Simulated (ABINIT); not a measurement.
# Sn (Fd-3m) in ABINIT: settings compared, part 2 of 2

ABINIT 10.8.3 (patched build). Earlier steps stand in the parts before.

**3. Equation of state, BP86**

The input, run.abi:

```
# Datasets: one volume each
ndtset 7
getwfk -1
scalecart1 3*0.9795861087
scalecart2 3*0.9864848297
scalecart3 3*0.9932883884
scalecart4 3*1.0000000000
scalecart5 3*1.0066227096
scalecart6 3*1.0131594038
scalecart7 3*1.0196128224

# Pseudopotentials
pp_dirpath "./"
pseudos "Sn.GGA_PBE-JTH_sp.xml"

# Structure
acell 3*1.0 Angstrom
rprim
     0.0000000000     3.2333428000     3.2333428000
     3.2333428000     0.0000000000     3.2333428000
     3.2333428000     3.2333428000     0.0000000000
ntypat 1
znucl 50
natom 2
typat 1 1
xred
     0.7500000000     0.7500000000     0.7500000000
     0.5000000000     0.5000000000     0.5000000000

# Plane-wave basis
ecut 15.0
pawecutdg 30.0

# k points
kptopt 1
ngkpt 7 7 7
nshiftk 1
shiftk 0.0 0.0 0.0

# Exchange and correlation
ixc -106132

# Bands and occupations
nband 8
occopt 3
tsmear 0.00183747

# SCF cycle
nstep 100
tolvrs 1.0e-9

# Output
iomode 3
prtwf 1
prtden 0
prteig 0
prtebands 0
```

Potentials or basis: JTH PAW PBE v2.0 sp.

Run with:

```bash
$ abinit run.abi > log 2>&1
```

run.abo:

```text
.Version 10.8.3 of ABINIT
 DATASET    1 : space group Fd -3 m (#227); Bravais cF (face-center cubic)
================================================================================
 Values of the parameters that define the memory need for DATASET  1.
     intxc =       0    ionmov =       0      iscf =      17    lmnmax =      13
     lnmax =       5     mgfft =      30  mpssoang =       3    mqgrid =    3001
     natom =       2  nloc_mem =       2    nspden =       1   nspinor =       1
    nsppol =       1      nsym =      48    n1xccc =       1    ntypat =       1
    occopt =       3   xclevel =       2
       mpw =        1209          nfft =       27000          nkpt =          20
 PAW method is used; the additional fine FFT grid is defined by:
   mgfftf=        45    nfftf =     91125
================================================================================
================================================================================
[... 71 lines left out ...]
 DATASET    7 : space group Fd -3 m (#227); Bravais cF (face-center cubic)
[... 1382 lines left out ...]
                       9.3645616152E-29 -3.8559959592E-29 -5.5085656560E-30
            fcart5    -2.1889296172E-29  0.0000000000E+00  2.1889296172E-29
                       2.1889296172E-29  0.0000000000E+00 -2.1889296172E-29
[... 38 lines left out ...]
                       0.0000000000E+00  0.0000000000E+00  0.0000000000E+00
           xangst1     4.7510065373E+00  4.7510065373E+00  4.7510065373E+00
                       3.1673376915E+00  3.1673376915E+00  3.1673376915E+00
           xangst2     4.7844654321E+00  4.7844654321E+00  4.7844654321E+00
                       3.1896436214E+00  3.1896436214E+00  3.1896436214E+00
           xangst3     4.8174627884E+00  4.8174627884E+00  4.8174627884E+00
                       3.2116418590E+00  3.2116418590E+00  3.2116418590E+00
           xangst4     4.8500142000E+00  4.8500142000E+00  4.8500142000E+00
                       3.2333428000E+00  3.2333428000E+00  3.2333428000E+00
           xangst5     4.8821344356E+00  4.8821344356E+00  4.8821344356E+00
                       3.2547562904E+00  3.2547562904E+00  3.2547562904E+00
           xangst6     4.9138374953E+00  4.9138374953E+00  4.9138374953E+00
                       3.2758916635E+00  3.2758916635E+00  3.2758916635E+00
           xangst7     4.9451366671E+00  4.9451366671E+00  4.9451366671E+00
                       3.2967577781E+00  3.2967577781E+00  3.2967577781E+00
             xred      7.5000000000E-01  7.5000000000E-01  7.5000000000E-01
                       5.0000000000E-01  5.0000000000E-01  5.0000000000E-01
 Calculation completed.
```

Hardware: 1 thread of Arm Neoverse V1, shared host.

Results:

| Item | Value |
| --- | --- |
| Equilibrium volume | 37.15 Å³/atom (rough: see the caveat) |
| Bulk modulus | 35 GPa (rough) |

Energy against volume, from the lowest point:
```
volume (Å³/atom)  energy (meV/atom)
          31.775             110.33
          32.451              79.46
          33.127              54.29
          33.803              34.25
          34.479              18.87
          35.155               7.58
          35.831               0.00
```

Caveat: the cutoff is too short for stress, so the log's stress isn't used; pressures at fixed basis lie under the slope of the energies; the minimum lies near or beyond the end of the volumes run; the PAW data sets were made with another functional, which shifts forces and pressure a little; this set keeps more shells in the core, which shifts pressures and gaps; the atomic spheres overlap.

**4. Band structure, LDA**

The input, run.abi:

```
# Datasets: ground state, then fixed potential
ndtset 2

# Pseudopotentials
pp_dirpath "./"
pseudos "Sn.LDA_PW-JTH_sp.xml"

# Structure
acell 4.5726372396 4.5726372396 4.5726372396 Angstrom
rprim
     0.0000000000     0.7071067812     0.7071067812
     0.7071067812     0.0000000000     0.7071067812
     0.7071067812     0.7071067812     0.0000000000
ntypat 1
znucl 50
natom 2
typat 1 1
xred
     0.7500000000     0.7500000000     0.7500000000
     0.5000000000     0.5000000000     0.5000000000

# Plane-wave basis
ecut 408.170794 eV
pawecutdg 30.0

# Exchange and correlation
ixc 7

# Bands and occupations
occopt 3
tsmear 0.05 eV

# SCF cycle
nstep 100

# Output
iomode 3
prtwf 0
prteig 0
prtebands 0
enunit 1
prtden1 1

# Dataset 1
kptopt1 1
ngkpt1 7 7 7
nshiftk1 1
shiftk1 0.0 0.0 0.0
nband1 8
tolvrs1 1.0e-9

# Dataset 2: bands along G-X-W-K-G-L-U-W-L-K
iscf2 -2
getden2 1
nband2 12
nbdbuf2 2
tolwfr2 1.0e-12
kptopt2 -9
ndivsm2 8
prteig2 1
kptbounds2
     0.0000000000     0.0000000000     0.0000000000
     0.5000000000     0.0000000000     0.5000000000
     0.5000000000     0.2500000000     0.7500000000
     0.3750000000     0.3750000000     0.7500000000
     0.0000000000     0.0000000000     0.0000000000
     0.5000000000     0.5000000000     0.5000000000
     0.6250000000     0.2500000000     0.6250000000
     0.5000000000     0.2500000000     0.7500000000
     0.5000000000     0.5000000000     0.5000000000
     0.3750000000     0.3750000000     0.7500000000
```

Potentials or basis: JTH PAW LDA v2.0 sp.

Run with:

```bash
$ abinit run.abi > log 2>&1
```

Hardware: 1 thread of Arm Neoverse V1, shared host.

Results (log left out):

| Quantity | Value |
| --- | --- |
| Free energy | -200.0958 eV |
| Pressure | 0.3 GPa |
| Band gap on the k mesh | none (metal or under the smearing width) |

Levels at the corners of the path, in eV from the Fermi level:
| point | band 1 | band 2 | band 3 | band 4 | band 5 | band 6 | band 7 | band 8 | band 9 |
| --- | --- | --- | --- | --- | --- | --- | --- | --- | --- |
| Γ | -10.63 | -0.62 | 0.18 | 0.18 | 0.18 | 2.27 | 2.27 | 2.27 | 5.03 |
| X | -7.53 | -7.53 | -2.40 | -2.40 | 0.83 | 0.83 | 7.89 | 7.89 | 9.44 |
| W | -7.47 | -7.47 | -3.01 | -3.01 | 3.53 | 3.53 | 4.12 | 4.12 | 9.22 |
| K | -7.94 | -7.04 | -3.34 | -2.04 | 1.12 | 3.46 | 5.89 | 6.18 | 6.88 |
| Γ | -10.63 | -0.62 | 0.18 | 0.18 | 0.18 | 2.27 | 2.27 | 2.27 | 5.03 |
| L | -9.02 | -6.30 | -1.04 | -1.04 | 0.01 | 3.33 | 3.33 | 5.72 | 8.62 |
| U | -7.94 | -7.04 | -3.34 | -2.04 | 1.12 | 3.46 | 5.89 | 6.18 | 6.88 |
| W | -7.47 | -7.47 | -3.01 | -3.01 | 3.53 | 3.53 | 4.12 | 4.12 | 9.22 |
| L | -9.02 | -6.30 | -1.04 | -1.04 | 0.01 | 3.33 | 3.33 | 5.72 | 8.62 |
| K | -7.94 | -7.04 | -3.34 | -2.04 | 1.12 | 3.46 | 5.89 | 6.18 | 6.88 |

Caveat: spin-orbit coupling is left out, which moves the levels of the heavy elements; this set keeps more shells in the core, which shifts pressures and gaps; the atomic spheres overlap.

**5. Summary**

```tsv
task	level	potentials or basis	gap on the mesh (eV)
band structure	PBE	JTH PAW PBE v2.0	none
equation of state	BP86	JTH PAW PBE v2.0 sp	-
band structure	LDA	JTH PAW LDA v2.0 sp	none
```

Alike in all rows: no spin polarisation; cell as given; k mesh 7 × 7 × 7; cutoff (eV) 408; smearing fermi-dirac 0.05 eV.

Caveats: spin-orbit coupling is left out, which moves the levels of the heavy elements (some runs); this set keeps more shells in the core, which shifts pressures and gaps (some runs); the atomic spheres overlap (some runs); pressures at fixed basis lie under the slope of the energies (some runs); the minimum lies near or beyond the end of the volumes run (some runs); the PAW data sets were made with another functional, which shifts forces and pressure a little (some runs).

Total energies depend on the potentials used, so only differences within one code and one set of settings carry meaning.
